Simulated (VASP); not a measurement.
Runs of VASP 6.6.1 on GaBi. The cell holds a slab with vacuum, 6 atoms: a = 4.501 Å, b = 4.501 Å, c = 23.269 Å, α = 90.00°, β = 90.00°, γ = 120.00°. 

```tsv
level	gap on the mesh (eV)	largest force (eV/Å)	work function (eV)
BLYP	none	0.82	3.40
PBEsol	none	0.70	(b)
RPBE	none	(a)	3.49
PW91	none	0.74	3.68
PBE	none	0.75	3.62
revPBE	none	0.76	3.50
```

Alike in all rows: task work function; potentials or basis VASP PAW PBE potentials, release 64 (Bi_d, Ga_d); no spin polarisation; cell as given; k mesh 5 × 5 × 1; cutoff (eV) 520; smearing fermi-dirac 0.05 eV.

Fill in the values left out.

(a) 0.77; (b) 3.70.

Caveats: spin-orbit coupling is left out, which moves the levels of the heavy elements; the PAW data sets were made with another functional, which shifts forces and pressure a little (some runs).

A k mesh can miss the band edges, and the runs leave out spin-orbit coupling on Bi, Ga.

A gap of «none» marks a metal or a gap under the smearing width.

Timing: 6 timed runs behind this needed 6.5 to 13 min of wall time each (median 6.9 min), on one MPI rank of AMD EPYC 7R13 (Zen 3). Launch command: `mpirun -np 1 vasp_std > vasp.out`. The hosts were shared, so the times are rough.
